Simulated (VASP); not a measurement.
CuO (Tenorite) under changes of volume

One of the cells (10.667 Å³/atom); the others are scaled copies at fixed shape and fractional positions:

```
CELL_PARAMETERS angstrom
2.07992 -2.00060 0.15486
2.07992 2.00060 0.15486
-0.42407 0.00000 5.09564
ATOMIC_POSITIONS crystal
Cu 0.49396 0.99439 0.50181
Cu 0.99439 0.49396 0.00181
O 0.49183 0.49681 0.75189
O 0.49681 0.49183 0.25189
```

```yaml
Program: VASP 6.6.1
Functional: PBEsol
Potentials_or_basis: VASP PAW PBE potentials, release 64 (Cu, O)
Cutoff: 520 eV
k_mesh: 8 × 8 × 4
Occupations: fermi-dirac, width 0.05 eV
Spin: no spin polarisation
```

```csv
volume (Å³/atom),energy over the lowest point (meV/atom),pressure (GPa),largest force (eV/Å)
10.241,11.53,8.1,0.009
10.454,3.15,4.0,0.008
10.667,0.00,0.3,0.007
10.881,1.52,-3.0,0.008
11.094,?,?,?
```

What does the run at 11.094 Å³/atom give?

Energy over the lowest point 7.22 meV/atom; pressure -5.9 GPa; largest force 0.010 eV/Å.

Worked out: A Birch-Murnaghan fit of order 2 (a polynomial in V^(-2/3)) to the other rows has its minimum at 10.70 Å³/atom with B0 = V·E''(V) = 174 GPa at fixed shape and positions, which overstates the stiffness. It gives 7.31 meV/atom at 11.094 Å³/atom, against the run's 7.22, and -dE/dV = -5.8 GPa, against -5.9.

Energies are extrapolated to zero smearing.

Caveats: the PAW data sets were made with another functional, which shifts forces and pressure a little; the run has no spin polarisation.

Time and hardware: 4 timed runs behind this (PBEsol equation of state; inputs of 4 atoms) needed 19 s of wall time each, on 2 MPI ranks of AMD EPYC 9R45 (Zen 5). Launch command: `mpirun -np 2 vasp_std > vasp.out`. The hosts were shared with other jobs.
